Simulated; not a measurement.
TiAu:

```
Au Ti
1.0
     3.25400    0.00000    0.00000
     0.00000    3.25400    0.00000
     0.00000    0.00000    3.25400
Au Ti
1 1
Direct
  0.00000 0.00000 0.00000
  0.50000 0.50000 0.50000
```

Measurements of this composition are mostly on another form, of space group No. 51.

Base run:

- Program: an electronic-structure code
- Functional: r2SCAN
- Potentials or basis: built-in PAW
- Cutoff: 500 eV (not typed: the program's choice for these potentials)
- k mesh: 8 × 8 × 8
- Occupations: fermi-dirac, width 0.05 eV
- Spin: no spin polarisation

Its results: band gap on the k mesh none (metal or under the smearing width); pressure -1.7 GPa.

Question: The run is repeated on the same cell with these changes: spin from no spin polarisation to spin-orbit coupling, no magnetisation; potential files from those of the base run to others of the same set. What comes out?

Answer: Band gap on the k mesh none (metal or under the smearing width); pressure -2.6 GPa.

Caveats: the PAW data sets come from PBE, with cores solved anew for the run's functional, which leaves a small shift of forces and pressure; spin-orbit coupling is left out, which moves the levels of the heavy elements (some runs).

Wall times with 2 atoms in the input: r2SCAN band structure, 4.4 s; r2SCAN band structure with spin-orbit coupling, 30 s. They ran on 2 threads of Arm Neoverse V1. The times give a sense of scale, and aren't a controlled comparison. The hosts were shared, and the program was a development build.
